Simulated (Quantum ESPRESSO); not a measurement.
## CdI2 under changes of volume

One of the cells (35.663 Å³/atom); the others are scaled copies at fixed shape and fractional positions:

```
CELL_PARAMETERS angstrom
4.24400 0.00000 0.00000
-2.12200 3.67541 0.00000
0.00000 0.00000 6.85900
ATOMIC_POSITIONS crystal
I 0.66667 0.33333 0.75080
I 0.33333 0.66667 0.24920
Cd 0.00000 0.00000 0.00000
```

| Item | Value |
| --- | --- |
| Program | Quantum ESPRESSO 7.5 |
| Functional | PBE |
| Potentials or basis | SSSP 1.3 efficiency PBE |
| Cutoff | 816 eV |
| Density cutoff | 6531 eV |
| k mesh | 7 × 7 × 4 |
| Occupations | fermi-dirac, width 0.05 eV |
| Spin | no spin polarisation |

```csv
volume (Å³/atom),energy over the lowest point (meV/atom),pressure (GPa),gap on the mesh (eV),largest force (eV/Å)
33.523,?,?,?,?
34.237,35.32,3.6,2.42,0.382
34.950,21.42,2.6,2.40,0.252
35.663,11.33,1.8,2.39,0.132
36.377,4.63,1.1,2.37,0.023
37.090,0.96,0.5,2.35,0.077
37.803,0.00,-0.1,2.30,0.169
```

Problem. What does the run at 33.523 Å³/atom give?

Solution. Energy over the lowest point 53.48 meV/atom; pressure 4.6 GPa; gap on the mesh 2.43 eV; largest force 0.524 eV/Å.

Worked out: A Birch-Murnaghan fit of order 3 (a polynomial in V^(-2/3)) to the other rows has its minimum at 37.72 Å³/atom with B0 = V·E''(V) = 29 GPa and B' = 5.0 at fixed shape and positions, which overstates the stiffness. It gives 53.52 meV/atom at 33.523 Å³/atom, against the run's 53.48, and -dE/dV = 4.6 GPa, against 4.6. A parabola through the other rows of the gap, of slope 0.173 eV per unit of ln V there, extrapolates to 2.42 eV, against the run's 2.43.

Energies are extrapolated to zero smearing.

Caveats: spin-orbit coupling is left out, which moves the levels of the heavy elements; an odd mesh through Γ misses points on the zone boundary, where band edges often lie; this functional lacks dispersion, which binds the layers, so the pressure and a relaxed spacing across them are unreliable.

Time and hardware: 7 timed runs behind this (PBE single point; inputs of 3 atoms) took 52 to 70 s of wall time each (median 53 s), on one thread of Arm Neoverse V2. Launch command: `OMP_NUM_THREADS=1 pw.x -in pw.in > pw.out`. The hosts were shared with other jobs.
